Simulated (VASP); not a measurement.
MgO2:

```
Mg O
1.0
     4.82861    0.00000    0.00000
     0.00000    4.82861    0.00000
     0.00000    0.00000    4.82861
Mg O
4 8
Direct
  0.00000 0.00000 0.00000
  0.50000 0.00000 0.50000
  0.50000 0.50000 0.00000
  0.00000 0.50000 0.50000
  0.58942 0.91058 0.08942
  0.91058 0.08942 0.58942
  0.08942 0.58942 0.91058
  0.41058 0.41058 0.41058
  0.58942 0.58942 0.58942
  0.91058 0.41058 0.08942
  0.08942 0.91058 0.41058
  0.41058 0.08942 0.91058
```

The cell is a database's computed one.

* Program: VASP 6.6.1
* Task: relaxation of cell and atoms
* Functional: PBE
* Dispersion: D3
* Potentials or basis: VASP PAW PBE potentials, release 64 (Mg, O)
* Cutoff: 600 eV
* k mesh: 6 × 6 × 6
* Occupations: fermi-dirac, width 0.05 eV
* Spin: no spin polarisation

At the start: pressure 3.2 GPa; volume 9.38 Å³/atom.

How do energy, volume and symmetry change on relaxing?

Over 5 steps the energy falls by 2.0 meV/atom and the volume is 9.59 Å³/atom (+2.2 %); space group Pa-3 (No. 205, to 0.05 Å).

Step by step:
```csv
step,energy change (eV),largest force (eV/Å),pressure (GPa),volume (Å³)
1,0.0000,0.0813,3.16,112.58
2,-0.0168,0.2603,-0.98,115.63
3,-0.0211,0.1582,0.26,114.67
4,-0.0230,0.0979,-0.14,115.37
5,-0.0240,0.0001,0.01,115.11
```

Final structure:
```
Mg O
1.0
     4.86445    0.00000    0.00000
     0.00000    4.86445    0.00000
     0.00000    0.00000    4.86445
Mg O
4 8
Direct
  0.00000 0.00000 0.00000
  0.50000 0.00000 0.50000
  0.50000 0.50000 0.00000
  0.00000 0.50000 0.50000
  0.58926 0.91074 0.08926
  0.91074 0.08926 0.58926
  0.08926 0.58926 0.91074
  0.41074 0.41074 0.41074
  0.58926 0.58926 0.58926
  0.91074 0.41074 0.08926
  0.08926 0.91074 0.41074
  0.41074 0.08926 0.91074
```

The PBE+D3 cell relaxation behind this (12 atoms in its input) took 3.4 min of wall time on one MPI rank of Intel Xeon 6975P-C (Granite Rapids). Launch command: `mpirun -np 1 vasp_std > vasp.out`. The host was shared with other jobs, which can slow a run.
